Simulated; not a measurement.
## Ga: changes ranked by their effect on the pressure

```
CELL_PARAMETERS angstrom
1.38300 -4.02650 0.00000
1.38300 4.02650 0.00000
-0.11745 0.00000 3.32993
ATOMIC_POSITIONS crystal
Ga 0.86900 0.13100 0.25000
Ga 0.13100 0.86900 0.75000
```

Atom numbers follow the list: Ga1, Ga2.

Conventional cell: a = 2.766 Å, b = 8.053 Å, c = 3.332 Å, α = 90.00°, β = 92.02°, γ = 90.00°. Ga (atom 1) is surrounded by 8 Ga at 2.69 to 2.92 Å.

Structure: COD 9011089, as refined from experiment and not relaxed.

Method: DFT, PBE, all-electron LAPW, scalar-relativistic.

The runs use a Γ-centred 14×14×11 k mesh, Fermi–Dirac smearing of 0.03 eV, basis error target 0.5 meV/atom, no spin polarisation.

In this reference run the pressure is 1.8 GPa (positive in compression). Each change below is made alone, on the same k mesh, with fractional coordinates held unless an atom is moved; x, y and z are the Cartesian axes.

(1) Order the changes by the shift of the pressure, most negative first.
A. functional pbesol
B. equal xy, yz and zx engineering shear strains of +1 %
C. volume scaled by 0.98
D. volume scaled by 1.01
E. volume scaled by 0.975
F. functional r2scan

Results:

(1) A (-3.6 GPa), F (-3.1 GPa), D (-0.6 GPa), B (0.0 GPa), C (+1.3 GPa), E (+1.6 GPa).

Time and hardware: 7 timed runs behind this (inputs of 2 atoms) needed 66 s to 2.6 min of wall time each (median 78 s), on one thread of various Arm Neoverse and Intel Xeon processors (where recorded). Some hosts were shared with other jobs. The program was a development build.
